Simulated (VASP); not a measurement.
Crystal: CeCr2Si2C.

```xyz
6
Lattice="4.0140 0.0000 0.0000 0.0000 4.0140 0.0000 0.0000 0.0000 5.2870" Properties=species:S:1:pos:R:3 pbc="T T T"
Ce    0.0000    0.0000    0.0000
Cr    2.0070    0.0000    2.6435
Cr    0.0000    2.0070    2.6435
Si    2.0070    2.0070    4.1027
Si    2.0070    2.0070    1.1843
C     0.0000    0.0000    2.6435
```

```yaml
Program: VASP 6.6.1
Task: relaxation of cell and atoms
Functional: r2SCAN
Dispersion: rVV10
Potentials_or_basis: VASP PAW PBE potentials, release 64 (Ce, Cr_pv, Si, C)
Cutoff: 600 eV
k_mesh: 7 × 7 × 5
Occupations: gaussian, width 0.05 eV
Spin: collinear spin, ferromagnetic start
Starting_moments: "[1.0, 3.0, 3.0, 0.0, 0.0, 0.0] μB"
```

At the start: pressure -2.0 GPa; volume 14.20 Å³/atom.

Problem. How do energy, volume and symmetry change on relaxing?

Solution. Over 7 steps the energy falls by 4.3 meV/atom and the volume is 14.03 Å³/atom (-1.2 %); space group P4/mmm (No. 123, to 0.05 Å); moment 2.90 μB per cell.

The path:
```tsv
step	energy change (eV)	largest force (eV/Å)	pressure (GPa)	volume (Å³)
1	0.0000	0.1991	-2.02	85.19
2	-0.0142	0.0471	2.68	82.98
3	-0.0243	0.0543	0.70	83.82
4	-0.0258	0.0272	-0.27	84.36
5	-0.0260	0.0075	-0.03	84.22
6	-0.0260	0.0051	0.00	84.21
7	-0.0260	0.0029	0.02	84.20
```

Final structure:
```yaml
crystal:
  lattice:
    - [3.97407, 0.00000, 0.00000]
    - [0.00000, 3.97407, 0.00000]
    - [0.00000, 0.00000, 5.33166]
  atoms:
    - { symbol: Ce, position: [0.00000, 0.00000, 0.00000] }
    - { symbol: Cr, position: [0.50000, 0.00000, 0.50000] }
    - { symbol: Cr, position: [0.00000, 0.50000, 0.50000] }
    - { symbol: Si, position: [0.50000, 0.50000, 0.77451] }
    - { symbol: Si, position: [0.50000, 0.50000, 0.22549] }
    - { symbol: C, position: [0.00000, 0.00000, 0.50000] }
```

Caveat: the magnetic or orbital state may not be the lowest; the PAW data sets were made with another functional, which shifts forces and pressure a little; without U or exact exchange the f levels are misplaced, which can close gaps and shift moments and volumes; pairwise dispersion overbinds metals, which lowers pressure and volume.

The VASP run behind this (6 atoms in its input) took 26 min of wall time on one MPI rank of Intel Xeon 6975P-C (Granite Rapids). Command: `mpirun -np 1 vasp_std > vasp.out`. The host was shared with other jobs, which can slow a run.
